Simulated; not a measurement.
## CaC$_{2}$: what symmetry allows forces and stress to be

```
Ca C
1.0
     2.01216    1.16172    4.03236
    -2.01216    1.16172    4.03236
     0.00000   -2.32344    4.03236
Ca C
1 2
Direct
  0.00000 0.00000 0.00000
  0.55911 0.55911 0.55911
  0.44089 0.44089 0.44089
```

Method: DFT PBEsol, scalar-relativistic, plane waves, PAW.

Plane waves to 420 eV, a k mesh through Γ of 9×9×9 on the computed 3-atom cell and Gaussian smearing (0.02 eV); no spin polarisation.

This distorted cell has space group R-3m, with 12 operations.

Problem. Without a calculation: in which directions can each atom feel a force?

Solution. A force must be left unchanged by every operation that keeps its atom in place, so it lies in the space that those operations leave fixed. Atoms that the group maps onto each other feel forces of one size.
```
atom site symmetry operations at the site equivalent to atom allowed force (Cartesian)
 Ca1            -3m                      12                   1                       none
  C2             3m                       6                   2   along (0.00, 0.00, 1.00)
  C3             3m                       6                   2   along (0.00, 0.00, 1.00)
```

That leaves 1 independent force component of 9. A relaxation in this cell that keeps the symmetry moves the atoms in these directions alone.

Problem. And the stress tensor?

Solution. It must be invariant under the point group, which leaves 2 independent components: yz, xz, xy vanish; xx = yy.

Problem. Do the computed values obey this?

Solution. Yes. Forces (eV/Å):
```
Ca1  0.000  0.000  0.000
C2   0.000  0.000 -7.973
C3   0.000  0.000  7.973
```

Stress (GPa, compression positive, xx yy zz yz xz xy): -4.55 -4.55 -36.53 0.00 0.00 0.00. The program imposes the same operations on density, forces and stress, so this confirms the analysis and is no independent test of the calculation.

Cost: the PBEsol single point behind this (3 atoms in its input) took 7.3 s of wall time on one thread (processor not recorded). Command: `dft run input.yaml --threads 1 --pin off --max-ram 1331MiB --backend cpu --events-out ev --progress --plain --runs-dir out`. The program was a development build.
